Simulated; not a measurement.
Crystal: BiO.

```
CELL_PARAMETERS angstrom
1.99990 1.15464 3.12233
-1.99990 1.15464 3.12233
0.00000 -2.30928 3.12233
ATOMIC_POSITIONS crystal
Bi 0.00727 0.00727 0.00727
O 0.26773 0.26773 0.26773
```

The cell comes from a database or a generator and needn't be the stable form of this composition.

Base run:

- Program: an electronic-structure code
- Functional: PBE
- Potentials or basis: built-in PAW
- Cutoff: 420 eV (not typed: the program's choice for these potentials)
- k mesh: 8 × 8 × 8
- Occupations: fermi-dirac, width 0.05 eV
- Spin: no spin polarisation

Its results: band gap on the k mesh none (metal or under the smearing width); pressure 0.4 GPa; largest force 0.014 eV/Å.

Task: The run is repeated on the same cell with these changes: functional from PBE to LDA. What comes out?

Result: Band gap on the k mesh none (metal or under the smearing width); pressure -5.1 GPa; largest force 0.044 eV/Å.

LDA binds more tightly than PBE, so the same cell stands under less pressure.

Caveats: spin-orbit coupling is left out, which moves the levels of the heavy elements; an odd number of electrons without spin polarisation forces a metal; a magnetic or distorted state may lie lower; the PAW data sets come from PBE, with cores solved anew for the run's functional, which leaves a small shift of forces and pressure (some runs).

Wall time of the runs with 2 atoms in the input: PBE band structure, 6.2 s; LDA band structure, 6.7 s. They ran on 2 threads of Arm Neoverse V2. Launch command: `dft run input.yaml --threads 2 --pin off --max-ram 5632MiB --backend cpu --events-out ev --progress --plain --runs-dir out`. The times give a sense of scale, and aren't a controlled comparison. The hosts were shared, so the times are rough. The program was a development build.
